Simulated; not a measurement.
ZrH (P4_2/mmc)

All numbers below come from an electronic-structure code, DFT r2SCAN, scalar-relativistic, plane waves, PAW.

Plane waves to 500 eV, a k mesh through Γ of 14×14×8 on the computed 4-atom cell and Gaussian smearing (0.10 eV); no spin polarisation.

The structure is relaxed at this level of theory with its symmetry kept. Whether it is the stable form of this composition wasn't checked.

```cif
data_structure
_symmetry_space_group_name_H-M 'P4_2/mmc'
_symmetry_Int_Tables_number 131
_cell_length_a 3.2430
_cell_length_b 3.2430
_cell_length_c 4.9825
_cell_angle_alpha 90.000
_cell_angle_beta 90.000
_cell_angle_gamma 90.000
_cell_volume 52.40
loop_
_atom_site_label
_atom_site_type_symbol
_atom_site_symmetry_multiplicity
_atom_site_Wyckoff_symbol
_atom_site_fract_x
_atom_site_fract_y
_atom_site_fract_z
_atom_site_occupancy
Zr1 Zr 2 c 0.00000 0.50000 0.00000 1
H1 H 2 e 0.00000 0.00000 0.75000 1
```

Task: Formation energy from the elements' standard states (uncorrected)?

Result: -0.494 eV/atom.

Task: Density of states at the Fermi level?

Result: 1.66 states/eV per cell.

Task: Löwdin character within 0.5 eV of the Fermi level?

Result: Zr 4d 88 %, unprojected 5 %.

Task: Bulk modulus?

Result: 118 GPa.

Task: Its pressure derivative?

Result: 3.7.

Task: Bader charges (e)?

Result: Zr (2 in the cell) 0.90, H (2 in the cell) -0.89.

Timing: 11 of the runs behind this (inputs of 2 to 4 atoms) took 20 s to 1.7 min of wall time each (median 70 s), on 1 to 4 threads of Arm Neoverse V1 (where recorded). For example: r2SCAN fixed-volume relaxation (7 runs), 66 to 94 s each on one thread; r2SCAN cell relaxation, 1.7 min on one thread. Each time covers all that its run computed. Some hosts were shared with other jobs. The program was a development build.
